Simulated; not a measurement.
## Y2HgO4: ¹⁷O NMR of the central transition

Cell: a computed structure from the Materials Project (it need not be an observed phase).

Space group Fd-3m:1 (No. 227); a = 9.7187 Å.

```
site  Wyckoff  site symmetry       x       y       z
   Y      16c           .-3m  0.6250  0.6250  0.1250
  Hg       8b           -43m  0.2500  0.2500  0.7500
   O      32e            .3m  0.6398  0.8602  0.1398
```

One atom of each set is listed; the run and its k-mesh use a cell of 14 atoms with edges of 6.87, 6.87, 6.87 Å.

All values are calculated (DFT, PBE, plane waves and PAW, scalar-relativistic, 420 eV cutoff, Γ-centred 4×4×4 k-points, Fermi–Dirac smearing 0.02 eV), not measured.

¹⁷O has I = 5/2 and Q = -25.58 mb (Pyykkö 2018); at 7.05 T its Larmor frequency is ν₀ = 40.7 MHz. Only the quadrupole interaction is simulated: positions count from each site's isotropic chemical shift, and J coupling is left out, as are shift anisotropy and dipolar coupling, which fast spinning averages.

Simulated pattern of one O site (fast magic-angle spinning, Gaussian broadening 0.2 kHz):

```json
{"offset (kHz)": "-7.008", "height": "0"}
{"offset (kHz)": "-6.843", "height": "0"}
{"offset (kHz)": "-6.678", "height": "3"}
{"offset (kHz)": "-6.514", "height": "4"}
{"offset (kHz)": "-6.349", "height": "5"}
{"offset (kHz)": "-6.185", "height": "5"}
{"offset (kHz)": "-6.020", "height": "5"}
{"offset (kHz)": "-5.855", "height": "5"}
{"offset (kHz)": "-5.691", "height": "5"}
{"offset (kHz)": "-5.526", "height": "5"}
{"offset (kHz)": "-5.362", "height": "5"}
{"offset (kHz)": "-5.197", "height": "5"}
{"offset (kHz)": "-5.032", "height": "5"}
{"offset (kHz)": "-4.868", "height": "6"}
{"offset (kHz)": "-4.703", "height": "6"}
{"offset (kHz)": "-4.539", "height": "6"}
{"offset (kHz)": "-4.374", "height": "13"}
{"offset (kHz)": "-4.209", "height": "65"}
{"offset (kHz)": "-4.045", "height": "72"}
{"offset (kHz)": "-3.880", "height": "50"}
{"offset (kHz)": "-3.716", "height": "42"}
{"offset (kHz)": "-3.551", "height": "38"}
{"offset (kHz)": "-3.386", "height": "36"}
{"offset (kHz)": "-3.222", "height": "34"}
{"offset (kHz)": "-3.057", "height": "33"}
{"offset (kHz)": "-2.893", "height": "33"}
{"offset (kHz)": "-2.728", "height": "32"}
{"offset (kHz)": "-2.563", "height": "33"}
{"offset (kHz)": "-2.399", "height": "33"}
{"offset (kHz)": "-2.234", "height": "34"}
{"offset (kHz)": "-2.070", "height": "35"}
{"offset (kHz)": "-1.905", "height": "37"}
{"offset (kHz)": "-1.740", "height": "40"}
{"offset (kHz)": "-1.576", "height": "44"}
{"offset (kHz)": "-1.411", "height": "51"}
{"offset (kHz)": "-1.247", "height": "65"}
{"offset (kHz)": "-1.082", "height": "100"}
{"offset (kHz)": "-0.917", "height": "67"}
{"offset (kHz)": "-0.753", "height": "5"}
{"offset (kHz)": "-0.588", "height": "0"}
```

Problem. Which |C_Q| and η does the pattern imply?

Solution. The pattern spans 5.76 kHz before broadening and its centre of gravity is at -2.69 kHz, which fixes P_Q; the places of the horns and steps fix η. That gives P_Q = 4.27 MHz, |C_Q| = 4.27 MHz and η = 0.00. The sign of C_Q can't be read from the pattern.

An axis of threefold or higher order runs through O, so V_zz lies along it and η is zero.

Without spin–orbit coupling the gradients at and beside Hg can be off by some per cent, at some sites by more.

Cost: the run behind this (14 atoms in its input) took 15 s (wall time) on one thread of Arm Neoverse V1. Launch command: `dft run input.yaml --threads 1 --pin off --max-ram 2560MiB --backend cpu --events-out ev --progress --plain --runs-dir out`. The host was shared, so the time is rough. The program was a development build.
